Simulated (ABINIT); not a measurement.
# Cd2SeS (P3m1) in ABINIT: equation of state

Aim: energy against volume of Cd2SeS in PBEsol, for its equilibrium volume and stiffness.

Program: ABINIT 10.8.3 (patched build). These are calculated values, not measurements. Logs are shortened: lines on timing, memory, paths and dates and some standing lists are left out, and cuts for length are marked. The log counts tension as positive stress, the text compression.

**1. The structure**

It takes space group P3m1 (No. 156, trigonal). Conventional cell: a = 4.298 Å, b = 4.298 Å, c = 7.008 Å, α = 90.00°, β = 90.00°, γ = 120.00°. Cd (site symmetry 3m) has 3 S at 2.60 Å and 1 Se at 2.69 Å as nearest neighbours. Cd (site symmetry 3m) is surrounded by 1 S at 2.58 Å and 3 Se at 2.66 Å. Se (site symmetry 3m) has 4 Cd at 2.66 to 2.69 Å as nearest neighbours. S (site symmetry 3m) is surrounded by 4 Cd at 2.58 to 2.60 Å.

The cell comes from a database or a generator and needn't be the stable form of this composition.

**2. Equation of state, PBEsol**

Input file run.abi:

```
ndtset 7
scalecart1 3*0.9795861087
scalecart2 3*0.9864848297
scalecart3 3*0.9932883884
scalecart4 3*1.0000000000
scalecart5 3*1.0066227096
scalecart6 3*1.0131594038
scalecart7 3*1.0196128224

pp_dirpath "./"
pseudos "Cd.GGA_PBE-JTH.xml, Se.GGA_PBE-JTH.xml, S.GGA_PBE-JTH.xml"

acell 8.121386029 8.1213860292 13.2429606863
rprim
     1.0000000000     0.0000000000     0.0000000000
    -0.5000000000     0.8660254038     0.0000000000
     0.0000000000     0.0000000000     1.0000000000
ntypat 3
znucl 48 34 16
natom 4
typat 1 1 2 3
xred
     0.3333333333     0.6666666667     0.0096440000
     0.0000000000     0.0000000000     0.4902270000
     0.3333333333     0.6666666667     0.6257460000
     0.0000000000     0.0000000000     0.1223820000

ecut 22.0
pawecutdg 44.0
pawxcdev 0

kptopt 1
ngkpt 7 7 4
nshiftk 1
shiftk 0.0 0.0 0.0

ixc -116133

nband 22
occopt 3
tsmear 0.05 eV

nstep 100
tolvrs 1.0e-9

iomode 3
prtwf 0
prtden 0
prteig 0
prtebands 0
enunit 2
```

Potentials or basis: JTH PAW PBE v2.0.

Started as:

```sh
$ mpirun --bind-to none -np 4 abinit run.abi > log 2>&1
```

run.abo:

```text
.Version 10.8.3 of ABINIT
 DATASET    1 : space group P3 m 1 (#156); Bravais hP (primitive hexag.)
================================================================================
 Values of the parameters that define the memory need for DATASET  1.
     intxc =       0    ionmov =       0      iscf =      17    lmnmax =      18
     lnmax =       6     mgfft =      60  mpssoang =       3    mqgrid =    3874
     natom =       4  nloc_mem =       2    nspden =       1   nspinor =       1
    nsppol =       1      nsym =       6    n1xccc =       1    ntypat =       3
    occopt =       3   xclevel =       2
       mpw =        3537          nfft =       77760          nkpt =          28
Pmy_natom=         1
 PAW method is used; the additional fine FFT grid is defined by:
   mgfftf=        80    nfftf =    184320
================================================================================
================================================================================
[... 77 lines left out ...]
================================================================================
 Values of the parameters that define the memory need for DATASET  7.
     intxc =       0    ionmov =       0      iscf =      17    lmnmax =      18
     lnmax =       6     mgfft =      60  mpssoang =       3    mqgrid =    4032
     natom =       4  nloc_mem =       2    nspden =       1   nspinor =       1
    nsppol =       1      nsym =       6    n1xccc =       1    ntypat =       3
    occopt =       3   xclevel =       2
       mpw =        3969          nfft =       77760          nkpt =          28
Pmy_natom=         1
 PAW method is used; the additional fine FFT grid is defined by:
   mgfftf=        90    nfftf =    225000
================================================================================
================================================================================

--------------------------------------------------------------------------------
------------- Echo of variables that govern the present computation ------------
--------------------------------------------------------------------------------
 -outvars: echo values of preprocessed input variables --------
            acell      8.1213860290E+00  8.1213860292E+00  1.3242960686E+01 Bohr
              amu      1.12411000E+02  7.89600000E+01  3.20660000E+01
             ecut      2.20000000E+01 Hartree
           enunit           2
              ixc     -116133
           jdtset        1    2    3    4    5    6    7
         kptrlatt        7    0    0      0    7    0      0    0    4
          kptrlen1     5.18904813E+01
          kptrlen2     5.22559193E+01
          kptrlen3     5.26163163E+01
          kptrlen4     5.29718427E+01
          kptrlen5     5.33226599E+01
          kptrlen6     5.36689206E+01
          kptrlen7     5.40107701E+01
            natom           4
            nband          22
           ndtset           7
            ngfft          36      36      60
[... 102 lines left out ...]
                       3.3333333330E-01  6.6666666670E-01  6.2574600000E-01
                      -3.3333336091E-11  3.3333336091E-11  1.2238200000E-01
            znucl       48.00000   34.00000   16.00000

================================================================================

 chkinp: Checking input parameters for consistency, jdtset=   1.

 chkinp: Checking input parameters for consistency, jdtset=   2.
[... 56 lines left out ...]
- pspini: atom type   3  psp file is ./S.GGA_PBE-JTH.xml
 Pseudopotential format is: paw10
 basis_size (lnmax)=  4 (lmn_size=  8), orbitals=   0   0   1   1
 Spheres core radius: rc_sph= 1.90380259
 Shapefunction is SIN type: shapef(r)=[sin(pi*r/rshp)/(pi*r/rshp)]**2
 Radius for shape functions =  1.40128485
 Compensation charge density is not taken into account in XC energy/potential

   3.09950410E+03                                ecore*ucvol(ha*bohr**3)
--------------------------------------------------------------------------------

================================================================================

--- !BeginCycle
iteration_state: {dtset: 1, }
solver: {iscf: 17, nstep: 100, nline: 4, wfoptalg: 10, }
tolerances: {tolvrs: 1.00E-09, }
...
[... 1696 lines left out ...]
-Cartesian components of stress tensor (GPa)         [Pressure= -5.0308E+00 GPa]
- sigma(1 1)=  5.01826182E+00  sigma(3 2)=  0.00000000E+00
- sigma(2 2)=  5.01826181E+00  sigma(3 1)=  0.00000000E+00
- sigma(3 3)=  5.05583955E+00  sigma(2 1)=  2.08795615E-09

== END DATASET(S) ==============================================================
================================================================================

 -outvars: echo values of variables after computation  --------
            acell      8.1213860290E+00  8.1213860292E+00  1.3242960686E+01 Bohr
           etotal1    -1.1508790234E+02
           etotal2    -1.1508769850E+02
           etotal3    -1.1508692785E+02
           etotal4    -1.1508567284E+02
           etotal5    -1.1508398236E+02
           etotal6    -1.1508191008E+02
           etotal7    -1.1507949274E+02
            fcart1    -8.1230215488E-28  7.8163811292E-28  9.8939800518E-04
                       2.7076738496E-28 -1.0942933581E-27 -1.2170994955E-03
                       2.7076738496E-28  1.4069486033E-27  9.8442794034E-04
                       2.7076738496E-28 -1.0942933581E-27 -7.5672645002E-04
            fcart2     1.3443692240E-27 -4.6570315997E-28  8.5207102148E-04
                       1.3443692240E-27 -4.6570315997E-28 -1.0000010404E-03
                      -8.0662153439E-28  7.7617193331E-28  6.2677830166E-04
                      -1.8821169136E-27  1.5523438664E-28 -4.7884828274E-04
            fcart3    -2.6703218531E-28 -1.3875399366E-27  6.9810209085E-04
                       1.8692252971E-27 -1.5417110404E-28 -8.3494204981E-04
[... 66 lines left out ...]
                      -2.1488247897E-10  1.2406199796E-10  3.4354485549E+00
                      -2.5016082100E-10  2.4812507729E+00  4.3851484953E+00
                      -2.1488247897E-10  1.2406199796E-10  8.5763751291E-01
           xangst5    -2.5181738409E-10  2.4976833762E+00  6.8031515890E-02
                      -2.1630558322E-10  1.2488362454E-10  3.4582005330E+00
                      -2.5181738409E-10  2.4976833762E+00  4.4141900604E+00
                      -2.1630558322E-10  1.2488362454E-10  8.6331739710E-01
           xangst6    -2.5345268155E-10  2.5139025537E+00  6.8473291355E-02
                      -2.1771020428E-10  1.2569513808E-10  3.4806570096E+00
                      -2.5345268155E-10  2.5139025537E+00  4.4428544351E+00
                      -2.1771020428E-10  1.2569513808E-10  8.6892351126E-01
           xangst7    -2.5506826750E-10  2.5299151036E+00  6.8909438727E-02
                      -2.1909757952E-10  1.2649548476E-10  3.5028273972E+00
                      -2.5506826750E-10  2.5299151036E+00  4.4711536340E+00
                      -2.1909757952E-10  1.2649548476E-10  8.7445820514E-01
             xred      3.3333333330E-01  6.6666666670E-01  9.6440000000E-03
                      -3.3333336091E-11  3.3333336091E-11  4.9022700000E-01
                       3.3333333330E-01  6.6666666670E-01  6.2574600000E-01
                      -3.3333336091E-11  3.3333336091E-11  1.2238200000E-01
 Calculation completed.
```

It took 5.9 min on 4 MPI ranks of Intel Xeon Platinum 8488C (Sapphire Rapids), shared host; peak memory 0.76 GiB.

What came out:

```
Equilibrium volume                        : 26.43 Å³/atom (rough: see the caveat)
Bulk modulus at fixed shape and positions : 57 GPa (rough)
```

Energy against volume, from the lowest point:
| volume (Å³/atom) | energy (meV/atom) |
| --- | --- |
| 26.342 | 0.00 |
| 26.902 | 1.39 |
| 27.463 | 6.63 |
| 28.023 | 15.17 |
| 28.584 | 26.67 |
| 29.144 | 40.76 |
| 29.705 | 57.21 |

Caveat: pressures at fixed basis lie under the slope of the energies; the minimum lies near or beyond the end of the volumes run; the cell was scaled at fixed shape and fractional positions, which overstates the stiffness of a crystal with free parameters, most of all of layers and chains; the PAW data sets were made with another functional, which shifts forces and pressure a little.
